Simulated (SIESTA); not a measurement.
SiC (Moissanite 3C):

```
CELL_PARAMETERS angstrom
0.00000 2.17900 2.17900
2.17900 0.00000 2.17900
2.17900 2.17900 0.00000
ATOMIC_POSITIONS crystal
Si 0.00000 0.00000 0.00000
C 0.75000 0.75000 0.75000
```

Base run:

| Item | Value |
| --- | --- |
| Program | SIESTA 5.4.2 |
| Functional | vdW-DF-cx |
| Potentials or basis | PseudoDojo 0.4 standard (PBE files) |
| Basis | DZP (energy shift 0.003 Ry) |
| Grid cutoff | 500 Ry |
| Energy shift | 0.003 Ry |
| k mesh | 10 × 10 × 10 |
| Occupations | fermi-dirac, width 0.05 eV |
| Spin | no spin polarisation |

Its results: band gap on the k mesh 1.31 eV, indirect (least direct gap 4.52 eV); pressure 5.0 GPa.

Problem. The run is repeated on the same cell with these changes: functional from vdW-DF-cx to PBE; basis from DZP (energy shift 0.003 Ry) to TZDP (energy shift 0.003 Ry). What comes out?

Solution. Band gap on the k mesh 1.48 eV, indirect (least direct gap 4.72 eV); pressure 6.5 GPa.

Several settings changed at once, so the effect can't be laid on one alone.

Caveats: the basis of atomic orbitals isn't converged, which shifts pressures, moduli and gaps; the potentials were made for another functional, which shifts forces and pressure (some runs).

Wall times with 2 atoms in the input: vdW-DF-cx band structure, 43 s; PBE band structure, 77 s. They ran on one thread of Intel Xeon 6975P-C (Granite Rapids). Launch command of the longer: `siesta SiC.fdf > SiC.out 2>&1`. The times give a sense of scale, and aren't a controlled comparison. The hosts were shared, so the times are rough.
